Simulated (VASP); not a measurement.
Runs of VASP 6.6.1 on LuAs. Symmetry: Fm-3m, No. 225, cubic system. Conventional cell: a = 5.676 Å, b = 5.676 Å, c = 5.676 Å, α = 90.00°, β = 90.00°, γ = 90.00°. Lu (site symmetry m-3m) is surrounded by 6 As at 2.84 Å. Around As (site symmetry m-3m) lie 6 Lu at 2.84 Å. The cell is a database's computed one.

| task | level | cell | cutoff (eV) | smearing | gap on the mesh (eV) | pressure (GPa) | relaxed volume (Å³/atom) |
| --- | --- | --- | --- | --- | --- | --- | --- |
| relaxation of cell and atoms | vdW-DF-cx | relaxed | 600 | fermi-dirac 0.05 eV | none | -0.1 | 22.37 |
| relaxation of cell and atoms | BEEF-vdW | relaxed | 600 | fermi-dirac 0.05 eV | none | 0.0 | (b) |
| relaxation of cell and atoms | optPBE-vdW | relaxed | 600 | fermi-dirac 0.05 eV | none | 0.0 | 23.39 |
| relaxation of cell and atoms | optB88-vdW | relaxed | 600 | fermi-dirac 0.05 eV | none | 0.0 | (a) |
| single point | PBE | as given | 520 | gaussian 0.013 eV | none | 1.2 | - |

Alike in all rows: potentials or basis VASP PAW PBE potentials, release 64 (Lu, As); no spin polarisation; k mesh 8 × 8 × 8.

Question: Estimate the missing entries.

Answer: (a) 23.02; (b) 23.47.

Caveats: the PAW data sets were made with another functional, which shifts forces and pressure a little (some runs).

A k mesh can miss the band edges, and the runs leave out spin-orbit coupling on As, Lu.

A gap of «none» marks a metal or a gap under the smearing width.

Wall time of the runs with 2 atoms in the input: PBE single point, 19 s; optB88-vdW cell relaxation, 98 s; optPBE-vdW cell relaxation, 1.8 min; vdW-DF-cx cell relaxation, 2.3 min; BEEF-vdW cell relaxation, 2.4 min. They ran on one MPI rank of AMD EPYC 9R45 (Zen 5). Launch command: `mpirun -np 1 vasp_std > vasp.out`. This isn't a like-for-like benchmark. The hosts were shared, so the times are rough.
